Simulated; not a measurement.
CsBH4 (F-43m): zone-centre phonons and dielectric response

Perturbation theory with PBEsol in a plane-wave code on the PBEsol cell, ground state and force constants on a 6×6×6 mesh. Calculated for a static, non-magnetic cell.

Space group F-43m (No. 216), cubic; conventional cell a = 7.219 Å, 15.68 Å³ an atom. Around Cs lie 12 H at 3.07 Å and 6 B at 3.61 Å; around B lie 4 H at 1.24 Å and 6 Cs at 3.61 Å; around H lie 1 B at 1.24 Å and 3 Cs at 3.07 Å.

```cif
data_structure
_symmetry_space_group_name_H-M 'F-43m'
_symmetry_Int_Tables_number 216
_cell_length_a 7.2193
_cell_length_b 7.2193
_cell_length_c 7.2193
_cell_angle_alpha 90.000
_cell_angle_beta 90.000
_cell_angle_gamma 90.000
_cell_volume 376.26
loop_
_atom_site_label
_atom_site_type_symbol
_atom_site_symmetry_multiplicity
_atom_site_Wyckoff_symbol
_atom_site_fract_x
_atom_site_fract_y
_atom_site_fract_z
_atom_site_occupancy
Cs1 Cs 4 a 0.00000 0.00000 0.00000 1
B1 B 4 b 0.50000 0.00000 0.00000 1
H1 H 16 e 0.09883 0.40117 0.09883 1
```

Optical modes without the longitudinal term:
```json
{"ω (cm⁻¹)": "152", "degeneracy": "3", "IR intensity, summed over the level ((D/Å)²/amu)": "7.86"}
{"ω (cm⁻¹)": "312", "degeneracy": "3", "IR intensity, summed over the level ((D/Å)²/amu)": "0.00"}
{"ω (cm⁻¹)": "1049", "degeneracy": "3", "IR intensity, summed over the level ((D/Å)²/amu)": "4.67"}
{"ω (cm⁻¹)": "1172", "degeneracy": "2", "IR intensity, summed over the level ((D/Å)²/amu)": "0.00"}
{"ω (cm⁻¹)": "2270", "degeneracy": "1", "IR intensity, summed over the level ((D/Å)²/amu)": "0.00"}
{"ω (cm⁻¹)": "2317", "degeneracy": "3", "IR intensity, summed over the level ((D/Å)²/amu)": "35.07"}
```

The zone-centre optical frequencies run from 152 to 2317 cm⁻¹, none imaginary (the rest of the zone wasn't tested). With the long-range field the highest mode reaches 2340 cm⁻¹. Of the real levels 3 are infrared active, the strongest at 2317 cm⁻¹.

The clamped-ion dielectric constant comes out as 2.45 in all directions. With the ions relaxed, ε⁰ is 5.1 in all directions. Born charges, averaged over directions: Cs +1.25, B +0.17, H -0.35 e.

For comparison, on the r2SCAN cell the mean ε∞ is 2.26 with r2SCAN (ground state on 6×6×6; least gap 6.10 eV in its run on 6×6×6 and the special points), 2.32 with PBE (ground state on 6×6×6; least gap 5.70 eV in its run on 6×6×6 and the special points).

The runs are scalar-relativistic, without spin-orbit coupling.

Cost: 8 timed runs behind this took 2.2 to 17 s of wall time each (median 5.1 s), on 4 threads of Arm Neoverse V1. For example: PBE band structure (6 atoms), 2.2 s; r2SCAN single point (6 atoms), 2.9 s; PBE relaxation (6 atoms), 3 s; PBEsol relaxation (6 atoms), 3.5 s; r2SCAN relaxation (6 atoms), 7.7 s; PBEsol phonon run, 16 s. Launch command: `dft run input.yaml --threads 4 --pin off --max-ram 5529MiB --backend cpu --events-out ev --progress --plain --runs-dir out`. This isn't a like-for-like benchmark. The hosts were shared, and the program was a development build.
